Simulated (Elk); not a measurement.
AlCo: equation of state with PBEsol

Crystal: AlCo.

```xyz
2
Lattice="2.8194 0.0000 0.0000 0.0000 2.8194 0.0000 0.0000 0.0000 2.8194" Properties=species:S:1:pos:R:3 pbc="T T T"
Co    1.4097    1.4097    1.4097
Al    0.0000    0.0000    0.0000
```

The cell is a database's computed one.

* Program: Elk 11.2.3 (patched build)
* Task: equation of state
* Functional: PBEsol
* Potentials or basis: APW+lo converged
* rgkmax: 10
* k mesh: 9 × 9 × 9
* Occupations: fermi-dirac, width 0.05 eV
* Spin: collinear spin, ferromagnetic start
* Seed fields in the spheres: [2.0, 0.0] a.u.

```
Equilibrium volume                      : 11.24 Å³/atom
Bulk modulus                            : 193 GPa
Pressure derivative of the bulk modulus : 4.3
```

Energy against volume, from the lowest point:
```
volume (Å³/atom)  energy (meV/atom)
          10.533              30.10
          10.758              13.52
          10.982               3.71
          11.206               0.00
          11.430               1.77
          11.654               8.49
          11.878              19.66
```

All runs of the series together: 20 min on 4 threads of Intel(R) Xeon(R) Platinum 8259CL CPU @ 2.50GHz (Skylake/Cascade Lake), with other jobs on the host.

Caveat: no other magnetic states were tried.
